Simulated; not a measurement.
# TaAl3: the cost of one run

Program: an electronic-structure code. Level of theory: DFT LDA, scalar-relativistic. These are calculated values, not measurements.

4 further runs of the same task are left out: 4 that didn't finish. Runs told in other sessions of the task aren't counted.

### 1 The system as given

The structure is tetragonal, space group I4/mmm (No. 139). The conventional cell has a = 3.841 Å, b = 3.841 Å, c = 8.540 Å, α = 90.00°, β = 90.00°, γ = 90.00°. Around Ta (site symmetry 4/mmm) lie 12 Al at 2.72 to 2.87 Å. Al (site symmetry 4/mmm) has 4 Ta at 2.72 Å and 8 Al at 2.87 Å in its first shell of neighbours. Al (site symmetry -4m2) is surrounded by 8 Al at 2.72 to 2.87 Å and 4 Ta at 2.87 Å.

Structure file:

```cif
data_structure
_symmetry_space_group_name_H-M 'P 1'
_symmetry_Int_Tables_number 1
_cell_length_a 5.0607
_cell_length_b 5.0607
_cell_length_c 5.0607
_cell_angle_alpha 135.393
_cell_angle_beta 135.393
_cell_angle_gamma 64.920
_cell_volume 63.00
loop_
_atom_site_label
_atom_site_type_symbol
_atom_site_fract_x
_atom_site_fract_y
_atom_site_fract_z
_atom_site_occupancy
Ta1 Ta 0.50000 0.50000 0.00000 1
Al1 Al 0.00000 0.00000 0.00000 1
Al2 Al 0.75000 0.25000 0.50000 1
Al3 Al 0.25000 0.75000 0.50000 1
```

Atoms are numbered in the order of the input: Ta1, Al2, Al3, Al4.

### 2 After the deformation

Space group I4/mmm before, C2/m after.

### 3 LAPW, all electrons

input.yaml reads:

```yaml
crystal:
  lattice:
    - [-1.858693, 1.944095, 4.2701]
    - [1.944095, -1.858693, 4.2701]
    - [1.897105, 1.897105, -4.231688]
  atoms:
    - { symbol: Ta, position: [0.5, 0.5, 0.0] }
    - { symbol: Al, position: [0.0, 0.0, 0.0] }
    - { symbol: Al, position: [0.75, 0.25, 0.5] }
    - { symbol: Al, position: [0.25, 0.75, 0.5] }
kpoints:
  mp_grid: { grid: [15, 15, 15] }
  band_path:
    path:
      - [0.0, 0.0, 0.0]
      - [0.5, 0.5, -0.5]
      - [0.8911439922, 0.1088560078, -0.5]
      - [0.1088560078, -0.1088560078, -0.5]
      - [0.0, 0.0, -0.5]
      - [0.0, 0.0, 0.0]
      - [0.5, -0.5, 0.0]
      - [0.5, 0.0, -0.5]
      - [0.0, 0.0, 0.0]
    npoints: 5
scf:
  occupations: { method: fermi_dirac, width: 0.05 }
hamiltonian:
  xc: lda
  pseudopotentials: { kind: all_electron, lapw: { basis_error: 0.001 } }
output:
  forces: true
  stress: true
  eigenvalues: true
```

On the command line:

```sh
> dft run input.yaml --threads 1 --pin off --max-ram 4096MiB --backend cpu --events-out ev --progress --plain --runs-dir out
```

**Question.** How long does this run take on 1 thread of Arm Neoverse V1, shared host, and how much memory does it need?

About 9.7 min, with a peak of 3.7 GiB.
